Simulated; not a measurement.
A 4-atom cell of ZnCdSe₂ (P3m1) from a materials database, relaxed with r2SCAN. It is trigonal, P3m1 (No. 156); conventional cell a = 4.154 Å, c = 6.882 Å, 25.72 Å³ an atom. Zn is surrounded by 4 Se at 2.45–2.51 Å; Cd is surrounded by 4 Se at 2.61–2.65 Å; Se is surrounded by 3 Zn at 2.51 Å and 1 Cd at 2.65 Å; Se is surrounded by 1 Zn at 2.45 Å and 3 Cd at 2.61 Å.

```xyz
4
Lattice="4.1543 0.0000 0.0000 -2.0772 3.5978 0.0000 0.0000 0.0000 6.8822" Properties=species:S:1:pos:R:3 pbc="T T T"
Zn    0.0000    0.0000    0.0043
Cd    2.0772    1.1993    3.3973
Se    2.0772    1.1993    0.7513
Se    0.0000    0.0000    4.4361
```

The questions ask for values computed with a plane-wave code on this geometry. Non-magnetic throughout; all numbers are computed.

Task: What gap does LDA give, and where are the band edges?

Result: The LDA gap is direct at Γ: 0.45 eV.

Task: What does PBE+SOC give for the gap (12×12×4 mesh)?

Result: With PBE+SOC the gap is 0.59 eV and direct, at Γ. Spin-orbit coupling itself accounts for -0.12 eV. The gap differs by +0.14 eV from LDA's.

Task: How does the gap change from LDA to r2SCAN (12×12×4)?

Result: r2SCAN gives a direct gap of 1.24 eV at Γ. The gap differs by +0.79 eV from LDA's.

Task: Order these levels by the gap that they give, smallest first.
A. r2SCAN
B. HSE06
C. LDA
D. PBE
E. PBE0

Result: C (0.45 eV), D (0.72 eV), A (1.24 eV), B (1.72 eV), E (2.33 eV).

Task: What are ε∞ and the Born charges with PBE?

Result: The electronic dielectric tensor ε∞ is 7.4 along x and y, 7.6 along z. Born charges, averaged over directions: Zn +2.12, Cd +2.16, Se -2.14 e. The program warns that the response isn't settled on this k mesh.

Task: Relaxed again with PBEsol, is the cell stable at the zone centre, and where do its optical modes lie?

Result: All optical modes at Γ are real, from 40 to 209 cm⁻¹ without the longitudinal term; this says nothing of other wave vectors. With the long-range field the highest mode reaches 233 cm⁻¹. The program warns that the force constants, and all that is formed from them, aren't settled on this k mesh.

Only the levels marked +SOC include spin-orbit coupling.

The meshes of the hybrids are coarse, so their gaps aren't converged to the digits shown.

Timing: 11 timed runs behind this took 14 s to 4.5 min of wall time each (median 56 s), on 2 threads of Arm Neoverse V2. Among them: LDA single point (4 atoms), 14 s; PBEsol relaxation (4 atoms), 19 s; PBE band structure (4 atoms), 22 s; r2SCAN relaxation (4 atoms), 56 s; PBE0 single point (4 atoms), 3.9 min; PBEsol phonon run, 4.5 min. Launch command: `dft run input.yaml --threads 2 --pin off --max-ram 2211MiB --backend cpu --events-out ev --progress --plain --runs-dir out`. This isn't a like-for-like benchmark. The hosts were shared with other jobs. The program was a development build.
